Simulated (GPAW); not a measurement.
Here is a GPAW 26.7.0 calculation.

run.py

```python
from ase.dft.bandgap import bandgap
from ase.io import read, write
from ase.units import GPa
from gpaw import GPAW, PW, setup_paths

setup_paths.insert(0, '.')

atoms = read('ScF3.xyz')

calc = GPAW(mode=PW(800),
            xc='PBEsol',
            kpts={'size': (6, 6, 6), 'gamma': True},
            occupations={'name': 'fermi-dirac', 'width': 0.05},
            nbands=30,
            convergence={'density': 1e-05, 'energy': 1e-05},
            maxiter=150,
            txt='gpaw.txt')
atoms.calc = calc
energy = atoms.get_potential_energy()
forces = atoms.get_forces()
stress = atoms.get_stress()
calc.write('gs.gpw')
write('result.traj', atoms)
print(f'Energy: {energy:.6f} eV')
print('Forces (eV/A):')
print(forces.round(4))
print('Stress (GPa):', (stress / GPa).round(3))
print('Fermi level:', round(calc.get_fermi_level(), 4), 'eV')
print(f'Gap: {bandgap(calc)[0]:.4f} eV, direct: {bandgap(calc, direct=True)[0]:.4f} eV')

path = atoms.cell.bandpath('GXMGRX,MR', npoints=60, eps=1e-4)
bs_calc = calc.fixed_density(kpts=path, symmetry='off', nbands=46,
                             convergence={'bands': 'CBM+6.0', 'eigenstates': 1e-6}, txt='bands.txt')
bs = bs_calc.band_structure()
bs.write('bs.json')
print(f'Gap on the path: {bandgap(bs_calc)[0]:.4f} eV')
```

ScF3.xyz

```xyz
4
Lattice="4.0124500000 0.0000000000 0.0000000000 0.0000000000 4.0124500000 0.0000000000 0.0000000000 0.0000000000 4.0124500000" Properties=species:S:1:pos:R:3 pbc="T T T"
Sc     0.0000000000      0.0000000000      0.0000000000
F      0.0000000000      0.0000000000      2.0062250000
F      0.0000000000      2.0062250000      0.0000000000
F      2.0062250000      0.0000000000      0.0000000000
```

Potentials or basis: PAW data sets generated in the run's folder for this functional, pw.

Launch:

```bash
$ gpaw-setup -f PBEsol F Sc
$ OMP_NUM_THREADS=1 python run.py
```

Problem. What does it give for the pressure?

Solution. -0.5 GPa.

Problem. Estimate the band gap on the k mesh.

Solution. 6.27 eV, indirect (least direct gap 6.80 eV).

Levels at the corners of the path, in eV from the valence-band top:
```tsv
point	band 12	band 13	band 14	band 15	band 16	band 17	band 18	band 19	band 20	band 21
Γ	-0.58	-0.58	-0.53	-0.53	-0.53	6.27	6.27	6.27	7.92	7.95
X	-1.15	-1.15	-0.70	-0.54	-0.54	6.31	7.17	7.17	7.98	9.22
M	-1.13	-1.13	-0.95	-0.95	0.00	7.21	7.21	7.85	8.64	10.78
Γ	-0.58	-0.58	-0.53	-0.53	-0.53	6.27	6.27	6.27	7.92	7.95
R	-2.26	-2.26	0.00	0.00	0.00	7.89	7.89	7.89	10.79	10.79
X	-1.15	-1.15	-0.70	-0.54	-0.54	6.31	7.17	7.17	7.98	9.22
M	-1.13	-1.13	-0.95	-0.95	0.00	7.21	7.21	7.85	8.64	10.78
R	-2.26	-2.26	0.00	0.00	0.00	7.89	7.89	7.89	10.79	10.79
```

Cost: the PBEsol band structure behind this (4 atoms in its input) took 88 s on one thread of Intel Xeon Platinum 8488C (Sapphire Rapids). The host was shared with other jobs, which can slow a run.
